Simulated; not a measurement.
# In2Bi (P6_3/mmc): equation of state

How stiff is In2Bi in PBEsol, and what volume does it want? The cell is scaled to several volumes.

Program: an electronic-structure code. These are calculated values, not measurements. Logs are shortened: lines on timing, memory, paths and dates and some standing lists are left out, and cuts for length are marked.

## (1) The crystal as given

The structure is hexagonal, space group P6_3/mmc (No. 194). Conventional cell: a = 5.476 Å, b = 5.476 Å, c = 6.540 Å, α = 90.00°, β = 90.00°, γ = 120.00°. Bi (site symmetry -6m2) has 11 In at 3.16 to 3.56 Å as nearest neighbours. In (site symmetry -6m2) is surrounded by 5 Bi at 3.16 to 3.27 Å and 6 In at 3.56 Å. In (site symmetry -3m) has 8 In at 3.27 to 3.56 Å and 6 Bi at 3.56 Å as nearest neighbours.

## (2) Single point, PBEsol, 26.61 Å³/atom (volume scaled by 0.94)

Input file input.yaml:

```yaml
crystal:
  lattice:
    - [5.3642135313, 0.0, 0.0]
    - [-2.6821067657, 4.6455451894, 0.0]
    - [0.0, 0.0, 6.406493151]
  atoms:
    - { symbol: Bi, position: [0.6666666667, 0.3333333333, 0.75] }
    - { symbol: Bi, position: [0.3333333333, 0.6666666667, 0.25] }
    - { symbol: In, position: [0.6666666667, 0.3333333333, 0.25] }
    - { symbol: In, position: [0.3333333333, 0.6666666667, 0.75] }
    - { symbol: In, position: [0.0, 0.0, 0.5] }
    - { symbol: In, position: [0.0, 0.0, 0.0] }
hamiltonian:
  xc: pbesol
  pseudopotentials: { kind: paw }
kpoints:
  mp_grid: { grid: [6, 6, 4] }
scf:
  occupations: { method: fermi_dirac, width: 0.05 }
output:
  forces: true
  stress: true
  eigenvalues: true
```

Potentials or basis: built-in PAW.

Started as:

```sh
$ dft run input.yaml --threads 2 --pin off --max-ram 5632MiB --backend cpu --events-out ev --progress --plain --runs-dir out
```

The program printed:

```text
Warning: RAYON_NUM_THREADS=2 ignored (pool sized by the plan → 2); use --threads N
Engine: dft, aarch64-unknown-linux-gnu
Pseudopotentials: kind: paw
Pseudopotential: Bi, paw, valence charge 15, recommended cutoff 420 eV (normal), Bi.paw
Pseudopotential: In, paw, valence charge 13, recommended cutoff 420 eV (normal), In.paw
Functional definition: PBEsol
  exchange = pbesol_x
  correlation = pbesol_c
Crystal: 6 atoms, lattice volume = 159.648 Å³
Basis set: ecut = 420 eV, 3063 PW (Γ), exchange–correlation on 72×72×90 points (8 copies of the dense FFT grid, shifted against one another)
Bands: 50, of which v1, the nominal top of the filled ones, is band 41 counted from 1 (40 counted from 0)
Symmetry: 24 space group operations
Space group: P63/mmc (ITA 194), of the structure as read, at distance tolerance 5.4e-5 Å
k-points: 21 of 144
Non-local potential: Bi, projectors of the file, l = 0: 2, l = 1: 2, l = 2: 2, l = 3: 2
Non-local potential: In, projectors of the file, l = 0: 2, l = 1: 2, l = 2: 2, l = 3: 2
PAW form: soft (Blöchl's): semilocal exchange-correlation on the pseudo side does not see the compensation charge
PAW frozen core: Bi, regenerated for the run's functional, and the local potential with it (the file was generated under x = pbe(κ = 0.804, μ = 0.2195149727645171), c = pbe(β = 0.06672455060314922))
PAW frozen core: In, regenerated for the run's functional, and the local potential with it (the file was generated under x = pbe(κ = 0.804, μ = 0.2195149727645171), c = pbe(β = 0.06672455060314922))
PAW one-centre angular grid: Bi, 590 points (default); XC on 64 Gauss nodes
PAW one-centre angular grid: In, 590 points (default); XC on 64 Gauss nodes
Initial density: superposition of atomic densities (neutral atoms: chi_scale 0, normalization atom), corrected by the library's trained network
Initial wavefunctions: pseudopotential atomic-orbital guess
Functional: x = pbesol(κ = 0.804, μ = 0.12345679012345678), c = pbesol(β = 0.046)
SCF iter   1: F=—  HF=-46585.462841 eV  |F-HF|=—  |Δ(HF+E_count)|=         —  Δρ=2.98e-3  dr2=1.43e-2  ethr=1.77e-3  ⟨swp⟩=6.5  Hψ=4439  notcnv=0  defer=6
preconditioner: auto → Kerker (q_TF=auto, 2.442 Å⁻¹)  [metal: Δε(μ)=0.034 eV  Ē_g=16.680 eV  σ=0.050 eV  W_gap=0.17  n_scr=40 (ndim 8)  ℏωp=26.6 eV  f_vac=0.000  D(μ)=5.34/eV (n_scr^D=40)]
SCF iter   2: F=—  HF=-46585.457429 eV  |F-HF|=—  |Δ(HF+E_count)|=   5.41e-3  Δρ=1.19e-3  dr2=2.92e-3  ethr=1.74e-5  ⟨swp⟩=2.1  Hψ=1864  notcnv=0  defer=25
SCF iter   3: F=—  HF=-46585.456517 eV  |F-HF|=—  |Δ(HF+E_count)|=   9.12e-4  Δρ=3.23e-4  dr2=2.89e-4  ethr=3.56e-6  ⟨swp⟩=2.0  Hψ=1649  notcnv=0  defer=25
SCF iter   4: F=—  HF=-46585.456437 eV  |F-HF|=—  |Δ(HF+E_count)|=   8.07e-5  Δρ=6.64e-5  dr2=1.17e-5  ethr=3.52e-7  ⟨swp⟩=2.0  Hψ=1197  notcnv=0  defer=25
SCF iter   5: F=—  HF=-46585.456459 eV  |F-HF|=—  |Δ(HF+E_count)|=   2.23e-5  Δρ=2.83e-5  dr2=1.73e-6  ethr=1.43e-8  ⟨swp⟩=2.3  Hψ=1779  notcnv=0  defer=25
SCF iter   6: F=-46585.456459 eV  HF=-46585.456459 eV  |F-HF|=2.32e-8  |Δ(HF+E_count)|=   2.43e-7  Δρ=5.57e-6  dr2=7.07e-8  ethr=1.22e-10  ⟨swp⟩=8.6  Hψ=4980  notcnv=0
SCF 1 converged in 6 iterations: F = -46585.456459 eV  dr2 = 7.07e-8
SCF converged after 6 iterations
Free energy (F): -46585.456459 eV
Harris-Foulkes:  -46585.456459 eV  (|F-HF|=2.32e-8)
Internal energy: -46585.414552 eV  (E = F + TS)
E sigma→0 (E₀):  -46585.435505 eV
Entropy (-TS):   -0.041907 eV (-6.984 meV/atom)
Fermi energy:    11.166243 eV
--- Per-component energies (eV) ---
  E_band       = -213.412638
  E_kinetic    = 1576.301168
  E_local      = -6959.145697  (includes V_loc(G=0)·N_el)
  E_nonlocal   = 2592.567075
  E_hartree    = 2518.642586
  E_xc         = -1159.630732
  E_vxc        = -693.704560  (∫ρ·V_xc dr)
  E_paw        = -37343.551899  (= ΣΔE_a)
  E_vpaw       = -1766.722073  (= ΣTr[D̂ρ^β])
  E_aug_tail   = -0.000815  (compensation charges beyond the density's cutoff)
  E_ewald      = -7811.719352
  E_core_change = 1.123114  (= ΣΔE_core)
  E_smearing   = -0.041907  (= −TS)
  E_closure    = -0.000000  (closes the sum)
  Σ components = -46585.456459   (vs F -46585.456459, Δ=0.00e0)
--- Forces (eV/Å), atoms counted from 1 ---
  atom   1  Bi     0.00000000     0.00000000     0.00000000
  atom   2  Bi    -0.00000000     0.00000000     0.00000000
  atom   3  In    -0.00000000    -0.00000000     0.00000000
  atom   4  In    -0.00000000     0.00000000     0.00000000
  atom   5  In     0.00000000     0.00000000     0.00000000
  atom   6  In     0.00000000     0.00000000    -0.00000000
  max |Σ_I F_I| component: 1.85e-17 eV/Å
--- Stress (GPa, compression-positive) ---
        2.304107       0.000000       0.000000
        0.000000       2.304107       0.000000
        0.000000       0.000000       3.148301
  P = ⅓ Tr σ = 2.5855 GPa (25.855 kbar)
--- Band table (eV; the first three rows and the last of 21) ---
  k-point 0: bands = ["-11.3986", "-11.3986", "-11.3981", "-11.3981", "-11.3760", "-11.3719", "-11.3679", "-11.3679", "-11.3544", "-11.3544", "-3.4221", "-3.3972", "-3.3972", "-3.3650", "-3.3297", "-3.3297", "-3.2703", "-3.2703", "-3.2164", "-3.2084", "-3.2084", "-3.1953", "-3.1953", "-3.1330", "-3.1330", "-3.1068", "-3.1068", "-3.0390", "-3.0390", "-2.9852", "-0.9798", "0.8173", "5.5821", "6.1293", "6.7320", "8.6976", "8.6976", "9.3641", "9.3641", "9.5655", "10.6453", "11.1194", "11.1194", "11.5129", "11.6158", "13.4527", "13.4527", "13.9754", "13.9754", "15.5640"]
  k-point 1: bands = ["-11.3988", "-11.3988", "-11.3985", "-11.3985", "-11.3740", "-11.3712", "-11.3655", "-11.3655", "-11.3560", "-11.3560", "-3.3764", "-3.3764", "-3.3644", "-3.3422", "-3.3222", "-3.3222", "-3.2847", "-3.2847", "-3.2528", "-3.2528", "-3.2272", "-3.1609", "-3.1609", "-3.1179", "-3.1179", "-3.1168", "-3.1168", "-3.0513", "-3.0513", "-3.0472", "-0.7972", "0.4385", "5.4359", "5.9854", "7.8338", "8.8605", "8.8944", "8.8944", "9.5003", "9.5003", "10.0111", "10.8042", "10.8042", "12.0397", "12.0397", "12.1260", "13.6117", "13.8102", "15.7786", "15.7786"]
  k-point 2: bands = ["-11.3990", "-11.3990", "-11.3990", "-11.3990", "-11.3712", "-11.3712", "-11.3603", "-11.3603", "-11.3603", "-11.3603", "-3.3296", "-3.3296", "-3.3296", "-3.3296", "-3.2983", "-3.2983", "-3.2937", "-3.2937", "-3.2937", "-3.2937", "-3.1887", "-3.1887", "-3.1377", "-3.1377", "-3.1377", "-3.1377", "-3.0821", "-3.0821", "-3.0821", "-3.0821", "-0.2687", "-0.2687", "5.6269", "5.6269", "8.7832", "8.7832", "9.3670", "9.3670", "9.3670", "9.3670", "10.4934", "10.4934", "10.9223", "10.9223", "10.9223", "10.9223", "15.1850", "15.1850", "16.6966", "16.6966"]
  k-point 20: bands = ["-11.3995", "-11.3995", "-11.3986", "-11.3986", "-11.3709", "-11.3709", "-11.3613", "-11.3613", "-11.3599", "-11.3599", "-3.3562", "-3.3562", "-3.3050", "-3.3050", "-3.2630", "-3.2630", "-3.2495", "-3.2495", "-3.2482", "-3.2482", "-3.1983", "-3.1983", "-3.1594", "-3.1594", "-3.1565", "-3.1565", "-3.1322", "-3.1322", "-3.1113", "-3.1113", "0.3819", "0.3819", "4.6522", "4.6522", "4.9123", "4.9123", "11.0373", "11.0373", "11.1684", "11.1684", "11.1933", "11.1933", "12.3380", "12.3380", "13.1587", "13.1587", "13.8942", "13.8942", "17.0478", "17.0478"]
```

Wall time 5.3 s (2 threads of Arm Neoverse V1, shared host); peak memory 0.49 GiB.

Results:

```yaml
Free_energy: -46585.4565 eV
Pressure: 2.6 GPa
Band_gap_on_the_k_mesh: none (metal or under the smearing width)
```

Caveat: spin-orbit coupling is left out, which moves the levels of the heavy elements; the PAW data sets come from PBE, with cores solved anew for the run's functional, which leaves a small shift of forces and pressure.

## (3) Single point, PBEsol, 27.17 Å³/atom (volume scaled by 0.96)

Changes to input.yaml since step 2:

```diff
@@ -2,5 +2,5 @@
   lattice:
-    - [5.3642135313, 0.0, 0.0]
-    - [-2.6821067657, 4.6455451894, 0.0]
-    - [0.0, 0.0, 6.406493151]
+    - [5.4019909276, 0.0, 0.0]
+    - [-2.7009954638, 4.6782613743, 0.0]
+    - [0.0, 0.0, 6.4516107864]
   atoms:
```

Potentials or basis: built-in PAW.

Started as:

```sh
$ dft run input.yaml --threads 2 --pin off --max-ram 5632MiB --backend cpu --events-out ev --progress --plain --runs-dir out
```

Wall time 5.3 s (2 threads of Arm Neoverse V1, shared host); peak memory 0.51 GiB.

The run converged. Its results:

| Property | Result |
| --- | --- |
| Free energy | -46585.4987 eV |
| Pressure | 1.4 GPa |
| Band gap on the k mesh | none (metal or under the smearing width) |

Caveat: spin-orbit coupling is left out, which moves the levels of the heavy elements; the PAW data sets come from PBE, with cores solved anew for the run's functional, which leaves a small shift of forces and pressure.

## (4) Single point, PBEsol, 27.74 Å³/atom (volume scaled by 0.98)

Changes to input.yaml since step 3:

```diff
@@ -2,5 +2,5 @@
   lattice:
-    - [5.4019909276, 0.0, 0.0]
-    - [-2.7009954638, 4.6782613743, 0.0]
-    - [0.0, 0.0, 6.4516107864]
+    - [5.4392472148, 0.0, 0.0]
+    - [-2.7196236074, 4.7105262654, 0.0]
+    - [0.0, 0.0, 6.49610606]
   atoms:
```

Started as:

```sh
$ dft run input.yaml --threads 2 --pin off --max-ram 5632MiB --backend cpu --events-out ev --progress --plain --runs-dir out
```

Wall time 5.1 s (2 threads of Arm Neoverse V1, shared host); peak memory 0.51 GiB.

It converged, with:

| Quantity | Value |
| --- | --- |
| Free energy | -46585.5178 eV |
| Pressure | 0.4 GPa |
| Band gap on the k mesh | none (metal or under the smearing width) |

Caveat: spin-orbit coupling is left out, which moves the levels of the heavy elements; the PAW data sets come from PBE, with cores solved anew for the run's functional, which leaves a small shift of forces and pressure.

[end of part 1 of 2]
